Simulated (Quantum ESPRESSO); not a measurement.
## Zr under changes of volume

One of the cells (23.719 Å³/atom); the others are scaled copies at fixed shape and fractional positions:

```
Zr
1.0
    -1.81000    1.81000    1.81000
     1.81000   -1.81000    1.81000
     1.81000    1.81000   -1.81000
Zr
1
Cartesian
  0.0000 0.0000 0.0000
```

This isn't the form of Zr at room conditions, which is hcp.

| Quantity | Value |
| --- | --- |
| Program | Quantum ESPRESSO 7.5 |
| Functional | r2SCAN |
| Potentials or basis | SG15 PBE 1.2 |
| Cutoff | 898 eV |
| Density cutoff | 3592 eV |
| k mesh | 8 × 8 × 8 |
| Occupations | fermi-dirac, width 0.05 eV |
| Spin | no spin polarisation |

```tsv
volume (Å³/atom)	energy over the lowest point (meV/atom)	pressure (GPa)
22.296	?	?
22.770	1.86	1.6
23.245	0.00	-0.4
23.719	3.81	-2.2
24.193	12.82	-3.9
24.668	26.62	-5.4
25.142	44.84	-6.8
```

What does the run at 22.296 Å³/atom give?

Energy over the lowest point 9.94 meV/atom; pressure 3.7 GPa.

Worked out: A Birch-Murnaghan fit of order 3 (a polynomial in V^(-2/3)) to the other rows has its minimum at 23.16 Å³/atom with B0 = V·E''(V) = 95 GPa and B' = 3.0. It gives 9.84 meV/atom at 22.296 Å³/atom, against the run's 9.94, and -dE/dV = 3.8 GPa, against 3.7.

Energies are extrapolated to zero smearing.

Caveats: the potentials were made for another functional, which shifts forces and pressure.

Cost: 7 timed runs behind this (r2SCAN single point) took 2.2 to 2.3 min of wall time each (median 2.2 min), on one thread of Arm Neoverse V1. Launch command: `OMP_NUM_THREADS=1 pw.x -in pw.in > pw.out`. The hosts were shared, so the times are rough.
